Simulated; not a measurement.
**Bands of FeNi**

```
Fe Ni
1.0
     2.53300    0.00000    0.00000
     0.00000    2.53300    0.00000
     0.00000    0.00000    3.58200
Fe Ni
1 1
Direct
  0.00000 0.00000 0.00000
  0.50000 0.50000 0.50000
```

Atoms are numbered in the order listed.

The cell comes from COD entry 9010017, which wasn't checked; take it as a given geometry.

The magnetic state is the one reached from the start moments; no search over orders was made, so it needn't be the ground state.

The calculation used DFT, PBE, all-electron LAPW, scalar-relativistic.

Settings: a Γ-centred 16×16×11 k mesh, Fermi–Dirac smearing of 0.05 eV, basis error target 1 meV/atom, spin-polarised from start moments Fe1 3, Ni2 1.5 μB, ending with a cell moment of 3.29 μB.

Points in fractions of the reciprocal vectors of this cell: Γ (0, 0, 0), X (0, 0.5, 0), M (0.5, 0.5, 0), Z (0, 0, 0.5), R (0, 0.5, 0.5), A (0.5, 0.5, 0.5). The path joins them by straight lines in the order Γ–X–M–Γ–Z–R–A–Z–X; legs that retrace an earlier one aren't tabulated. Energies are in eV from the Fermi level.

(1) Metal or insulator at this level of theory?

(2) Tabulate bands 12 to 19 of the spin-down channel, counted from the lowest band of the run, along the path.

## Answers

(1) No gap opens: metallic or semimetallic.

(2) 
```json
{"k (1/Å)": "0.00", "point": "Γ", "band 12": "-1.31", "band 13": "-1.31", "band 14": "-0.87", "band 15": "-0.46", "band 16": "0.41", "band 17": "1.67", "band 18": "1.67", "band 19": "2.10"}
{"k (1/Å)": "0.31", "point": "", "band 12": "-1.48", "band 13": "-1.24", "band 14": "-0.75", "band 15": "-0.57", "band 16": "0.44", "band 17": "0.48", "band 18": "1.62", "band 19": "1.89"}
{"k (1/Å)": "0.62", "point": "", "band 12": "-1.89", "band 13": "-1.05", "band 14": "-0.83", "band 15": "-0.61", "band 16": "-0.57", "band 17": "0.66", "band 18": "1.43", "band 19": "1.48"}
{"k (1/Å)": "0.93", "point": "", "band 12": "-2.28", "band 13": "-1.19", "band 14": "-1.08", "band 15": "-0.83", "band 16": "-0.75", "band 17": "1.02", "band 18": "1.16", "band 19": "1.31"}
{"k (1/Å)": "1.24", "point": "X", "band 12": "-2.11", "band 13": "-1.41", "band 14": "-1.18", "band 15": "-0.90", "band 16": "-0.73", "band 17": "0.86", "band 18": "1.23", "band 19": "1.48"}
{"k (1/Å)": "1.55", "point": "", "band 12": "-2.06", "band 13": "-1.96", "band 14": "-1.45", "band 15": "-0.17", "band 16": "-0.13", "band 17": "0.75", "band 18": "1.25", "band 19": "1.74"}
{"k (1/Å)": "1.86", "point": "", "band 12": "-2.62", "band 13": "-1.53", "band 14": "-0.76", "band 15": "0.64", "band 16": "0.67", "band 17": "0.77", "band 18": "1.32", "band 19": "2.17"}
{"k (1/Å)": "2.17", "point": "", "band 12": "-3.06", "band 13": "-0.35", "band 14": "0.66", "band 15": "0.77", "band 16": "1.20", "band 17": "1.39", "band 18": "1.52", "band 19": "2.40"}
{"k (1/Å)": "2.48", "point": "M", "band 12": "-3.22", "band 13": "0.39", "band 14": "0.70", "band 15": "1.42", "band 16": "1.42", "band 17": "1.76", "band 18": "2.36", "band 19": "2.36"}
{"k (1/Å)": "2.92", "point": "", "band 12": "-2.95", "band 13": "-0.71", "band 14": "-0.14", "band 15": "0.90", "band 16": "0.96", "band 17": "1.16", "band 18": "1.44", "band 19": "1.54"}
{"k (1/Å)": "3.36", "point": "", "band 12": "-2.16", "band 13": "-2.08", "band 14": "-1.15", "band 15": "0.13", "band 16": "0.15", "band 17": "0.84", "band 18": "0.93", "band 19": "1.51"}
{"k (1/Å)": "3.80", "point": "", "band 12": "-1.60", "band 13": "-1.33", "band 14": "-0.71", "band 15": "-0.60", "band 16": "0.11", "band 17": "0.48", "band 18": "1.61", "band 19": "1.68"}
{"k (1/Å)": "4.23", "point": "Γ", "band 12": "-1.31", "band 13": "-1.31", "band 14": "-0.87", "band 15": "-0.46", "band 16": "0.41", "band 17": "1.67", "band 18": "1.67", "band 19": "2.10"}
{"k (1/Å)": "4.45", "point": "", "band 12": "-1.27", "band 13": "-1.27", "band 14": "-0.95", "band 15": "-0.45", "band 16": "0.24", "band 17": "1.57", "band 18": "1.57", "band 19": "1.74"}
{"k (1/Å)": "4.67", "point": "", "band 12": "-1.18", "band 13": "-1.15", "band 14": "-1.15", "band 15": "-0.43", "band 16": "-0.40", "band 17": "0.86", "band 18": "1.30", "band 19": "1.30"}
{"k (1/Å)": "4.89", "point": "", "band 12": "-1.47", "band 13": "-1.10", "band 14": "-1.00", "band 15": "-1.00", "band 16": "-0.41", "band 17": "0.46", "band 18": "1.01", "band 19": "1.01"}
{"k (1/Å)": "5.11", "point": "Z", "band 12": "-1.63", "band 13": "-1.30", "band 14": "-0.93", "band 15": "-0.93", "band 16": "-0.40", "band 17": "0.33", "band 18": "0.89", "band 19": "0.89"}
{"k (1/Å)": "5.42", "point": "", "band 12": "-1.73", "band 13": "-1.39", "band 14": "-0.97", "band 15": "-0.89", "band 16": "-0.63", "band 17": "0.64", "band 18": "0.99", "band 19": "1.06"}
{"k (1/Å)": "5.73", "point": "", "band 12": "-1.73", "band 13": "-1.53", "band 14": "-1.06", "band 15": "-1.04", "band 16": "-0.69", "band 17": "1.15", "band 18": "1.22", "band 19": "1.34"}
{"k (1/Å)": "6.04", "point": "", "band 12": "-1.38", "band 13": "-1.37", "band 14": "-1.17", "band 15": "-1.08", "band 16": "-0.44", "band 17": "1.05", "band 18": "1.55", "band 19": "1.55"}
{"k (1/Å)": "6.35", "point": "R", "band 12": "-1.51", "band 13": "-1.23", "band 14": "-0.52", "band 15": "-0.43", "band 16": "-0.26", "band 17": "0.57", "band 18": "1.49", "band 19": "1.63"}
{"k (1/Å)": "6.66", "point": "", "band 12": "-1.43", "band 13": "-1.43", "band 14": "-0.90", "band 15": "-0.56", "band 16": "-0.26", "band 17": "0.54", "band 18": "1.82", "band 19": "2.37"}
{"k (1/Å)": "6.97", "point": "", "band 12": "-1.94", "band 13": "-1.64", "band 14": "-1.08", "band 15": "-0.95", "band 16": "0.46", "band 17": "0.48", "band 18": "1.77", "band 19": "4.07"}
{"k (1/Å)": "7.28", "point": "", "band 12": "-2.16", "band 13": "-2.04", "band 14": "-1.35", "band 15": "-0.75", "band 16": "0.38", "band 17": "1.17", "band 18": "1.99", "band 19": "6.26"}
{"k (1/Å)": "7.59", "point": "A", "band 12": "-2.41", "band 13": "-1.51", "band 14": "-1.51", "band 15": "-0.73", "band 16": "0.39", "band 17": "1.25", "band 18": "2.37", "band 19": "8.07"}
{"k (1/Å)": "8.03", "point": "", "band 12": "-2.10", "band 13": "-1.99", "band 14": "-1.65", "band 15": "-0.74", "band 16": "0.35", "band 17": "1.15", "band 18": "1.60", "band 19": "4.79"}
{"k (1/Å)": "8.47", "point": "", "band 12": "-2.04", "band 13": "-1.92", "band 14": "-1.41", "band 15": "-1.08", "band 16": "0.36", "band 17": "0.49", "band 18": "0.78", "band 19": "2.56"}
{"k (1/Å)": "8.91", "point": "", "band 12": "-1.81", "band 13": "-1.47", "band 14": "-1.21", "band 15": "-0.78", "band 16": "-0.55", "band 17": "0.75", "band 18": "0.76", "band 19": "1.48"}
{"k (1/Å)": "9.35", "point": "Z", "band 12": "-1.63", "band 13": "-1.30", "band 14": "-0.93", "band 15": "-0.93", "band 16": "-0.40", "band 17": "0.33", "band 18": "0.89", "band 19": "0.89"}
{"k (1/Å)": "9.73", "point": "", "band 12": "-1.66", "band 13": "-1.23", "band 14": "-1.03", "band 15": "-0.87", "band 16": "-0.59", "band 17": "0.52", "band 18": "1.12", "band 19": "1.38"}
{"k (1/Å)": "10.11", "point": "", "band 12": "-1.93", "band 13": "-1.14", "band 14": "-0.97", "band 15": "-0.83", "band 16": "-0.63", "band 17": "0.60", "band 18": "1.26", "band 19": "1.71"}
{"k (1/Å)": "10.49", "point": "", "band 12": "-2.14", "band 13": "-1.15", "band 14": "-1.13", "band 15": "-0.87", "band 16": "-0.71", "band 17": "1.06", "band 18": "1.12", "band 19": "1.39"}
{"k (1/Å)": "10.87", "point": "X", "band 12": "-2.11", "band 13": "-1.41", "band 14": "-1.18", "band 15": "-0.90", "band 16": "-0.73", "band 17": "0.86", "band 18": "1.23", "band 19": "1.48"}
```

Timing: the run behind this (2 atoms in its input) took 2.2 min on one thread (processor not recorded). The program was a development build.
